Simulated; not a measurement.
Level of theory: DFT PBE, scalar-relativistic, plane waves, PAW. Settings: cutoff 420 eV, Γ-centred meshes spaced at most about 0.3 Å⁻¹, and about 0.25 Å⁻¹ or finer for metals (2π included), Gaussian smearing. Spin is collinear in cells that carry moments; the others ran without spin or lost their moments.

These are static total energies at zero pressure.

Problem. Order these relaxed structures of VF2 by energy, lowest first, with the energy over the lowest of them.
1.
(no moments)
```
CELL_PARAMETERS angstrom
2.67771 0.00000 0.00000
-1.33885 2.31896 0.00000
0.00000 0.00000 6.04793
ATOMIC_POSITIONS crystal
V 0.00000 0.00000 0.00000
F 0.33333 0.66667 0.22486
F 0.66667 0.33333 0.77514
```

2.
(parallel moments up to 1.2 μB)
```
CELL_PARAMETERS angstrom
2.66109 0.00000 0.00000
0.00000 2.66109 0.00000
0.00000 0.00000 5.85195
ATOMIC_POSITIONS crystal
V 0.00000 0.00000 0.00000
F 0.50000 0.50000 0.19706
F 0.50000 0.50000 0.80293
```

3.
(no moments)
```
CELL_PARAMETERS angstrom
2.88876 0.00000 0.00000
-1.44438 2.50174 0.00000
0.00000 0.00000 6.80010
ATOMIC_POSITIONS crystal
V 0.00000 0.00000 0.50000
F 0.00000 0.00000 0.75395
F 0.00000 0.00000 0.24605
```

Solution. 1 (0 meV/atom), 3 (309 meV/atom), 2 (334 meV/atom). Forms: cell 1 P-3m1; cell 3 P6/mmm; cell 2 P4/mmm. Counting F atoms around V (those within 1.25 times the shortest such distance or 1.15 times the sum of covalent radii): cell 1 has V 6; cell 3 has V 2; cell 2 has V 8. All come from invented guesses. The lowest form computed isn't among them: it has the rutile type, space group P4_2/mnm (No. 136), 12.7 Å³/atom, is reached from a cell as deposited in COD and lies 238 meV/atom below the best shown.

The k mesh leaves some 4 meV/atom of noise in the energy of each metallic cell. Weakly bound directions are ill-defined at this level, which has no dispersion term (P-3m1, P6/mmm, P4/mmm), and this can change margins and order among such cells. In such compounds of V a zero gap at this level may well be an artefact, since no Hubbard U is applied. In P6/mmm an odd number of electrons in the primitive cell allows no gap without spin; a larger cell or a magnetic state could open one. The magnetic state reached may not be the lowest. Cells relaxed within their symmetry can be saddle points. Some candidate types were left out of the draw beforehand, so a known form may be missing.
